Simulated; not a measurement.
## AlAs with yttrium replacing Al, one structure, two calculations

Cell: a supercell of AlAs (zinc blende type, F-43m) built from a COD entry, with the ions relaxed around the defect (PBE).

Space group F-43m (No. 216); a = 16.9824 Å.

```
site  Wyckoff  site symmetry       x       y       z
   Y       4a           -43m  0.0000  0.0000  0.0000
 Al2      48h            ..m  0.1684  0.0001  0.1684
 Al5      16e            .3m  0.3334  0.8334  0.1666
 Al9      16e            .3m  0.6666  0.6666  0.3334
Al15      24f           2.mm  0.5000  0.6666  0.5000
As28      16e            .3m  0.0915  0.9085  0.0915
As29      24g           2.mm  0.2500  0.9165  0.2500
As33      48h            ..m  0.5833  0.7500  0.4167
As41      16e            .3m  0.4167  0.5833  0.4167
As54       4c           -43m  0.7500  0.2500  0.7500
```

One atom of each set is listed; the run and its k-mesh use a cell of 54 atoms with edges of 12.01, 12.01, 12.01 Å.

First run. Method: Kohn–Sham DFT, PBE, plane waves and PAW, scalar-relativistic, 420 eV cutoff, Γ-centred 2×2×2 k-points, Fermi–Dirac smearing 0.01 eV.

```csv
site,V_zz (10²¹ V/m²),η
Y,0.00,–
Al2,-0.49,0.15
As28,-12.74,0.00
As29,-2.28,0.06
As33,0.081,0.41
As41,-0.094,0.00
```

Second run. The same atoms and settings, except that the functional is r2SCAN and the cutoff is 500 eV.

(1) What does the second run give?

Answers

(1) 

```tsv
site	V_zz	η	change of V_zz
Y	0.00	–	0.00
Al2	-0.49	0.17	0.00
As28	-12.86	0.00	-0.12
As29	-2.41	0.03	-0.13
As33	0.051	0.61	-0.03
As41	-0.12	0.00	-0.02
```

The largest change of V_zz is on As29, from -2.28 to -2.41. In per cent, |V_zz| changes by +1 to +6 on As (all sites that start above 0.5). Other sites with |V_zz| of 0.02 or less aren't listed.

The defect repeats with the cell of 54 atoms, so it feels its images: sites between two images don't show the values beside a lone defect, and zeros or small values of η there can come from the images' arrangement. The relaxation keeps the site symmetry -43m of the start, so the impurity can't leave its site; a start off the site could end lower. Without spin–orbit coupling (the program notes it for Y) the gradients can shift by some per cent, and by up to a factor of two, as the program warns.
For the second run: With these PAW files V_zz is typically within 2 to 3 % of all-electron values, but misses above 10 % occur on Al.

Of two timed runs behind this (inputs of 54 atoms), the shorter took 52 s of wall time and the longer 71 s, on 4 threads of AMD EPYC 7B13 (Zen 3). Launch command: `dft run input.yaml --threads 4 --pin off --max-ram 8192MiB --backend cpu --events-out ev --progress --plain --runs-dir out`. The hosts were shared, and the program was a development build.
